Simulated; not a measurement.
## Epitaxial strain in TiSb: moduli and critical thickness

Theory: DFT r2SCAN, scalar-relativistic, plane waves, PAW. (500 eV cutoff, 12×12×8 k-mesh, Gaussian smearing of 0.10 eV, no spin polarisation)

Starting point, cell and atoms relaxed:

```
Ti Sb
1.0
     4.05378    0.00000    0.00000
    -2.02689    3.51068    0.00000
     0.00000    0.00000    6.18973
Ti Sb
2 2
Direct
  0.00000 0.00000 0.00000
  0.00000 0.00000 0.50000
  0.33333 0.66667 0.25000
  0.66667 0.33333 0.75000
```

The a-b plane is strained alike in both directions, as on a substrate, while c and the atoms relax within the symmetry that the strain leaves. Stress is positive in compression; energies are free energies at the smearing used, per atom. In a metal the modulus and the response of c depend on the k mesh and the smearing, and in simple metals such as Al they can be off by tens of per cent.

| strain (%) | c (Å) | σ in plane (GPa) | ΔE (meV/atom) |
| --- | --- | --- | --- |
| -3.0 | 6.4163 | 2.93 | 13.10 |
| -2.0 | 6.3305 | 2.14 | 6.04 |
| -1.0 | 6.2566 | 1.11 | 1.53 |
| +0.0 | 6.1897 | -0.02 | 0.00 |
| +1.0 | 6.1274 | -1.17 | 1.61 |
| +2.0 | 6.0690 | -2.32 | 6.39 |
| +3.0 | 6.0144 | -3.46 | 14.33 |

Get the biaxial modulus twice, from the stresses and from the energies of the innermost pair.

From stress: M = −Δσ/Δε = (1.11 − (-1.17)) / 0.020 = 114 GPa. Two in-plane directions each store σε/2, so the energy density is Mε²: M = (mean ΔE)/(V ε²) = 1.57 meV / (22.022 Å³ × 0.010²) × 0.16022 GPa Å³/meV = 114 GPa. The two agree.

How well does Mε², with M from the stresses, predict the outermost points?

14.1 meV predicted against 13.1 computed at -3.0 %; 14.1 meV predicted against 14.3 computed at +3.0 %. The departures hold terms beyond second order and the noise of the energies.

How does c respond, and up to what thickness can a film with 1 % or 2 % misfit stay coherent on a thick substrate?

c answers with ε_c = −1.04 ε. In an isotropic solid that ratio is 2ν/(1 − ν), so ν = r/(2 + r) = 0.34. A film of thickness h stores Mε²h per area, 11.4 mJ/m² per nm at 1 %. The Matthews–Blakeslee balance for pure edge misfit dislocations, h = b/(8πf(1 + ν)) × (ln(h/b) + 1), with b taken as the in-plane vector a = 4.05 Å, solved by iteration, gives 3.9 nm at f = 1 % and 1.3 nm at 2 %. This is an isotropic estimate in which the moduli cancel; the real Burgers vector, glide system, anisotropy and slow kinetics can shift it by a factor of a few, mostly upward.

Wall times with 4 atoms in the input, where recorded: r2SCAN single point, 38 s; r2SCAN cell relaxation (6 runs), 2.8 to 3.5 min each. They ran on one thread of Arm Neoverse V1. Launch command: `dft run input.yaml --threads 1 --pin off --max-ram 2560MiB --backend cpu --events-out ev --progress --plain --runs-dir out`. Each time covers all that its run computed. The hosts were shared, and the program was a development build.
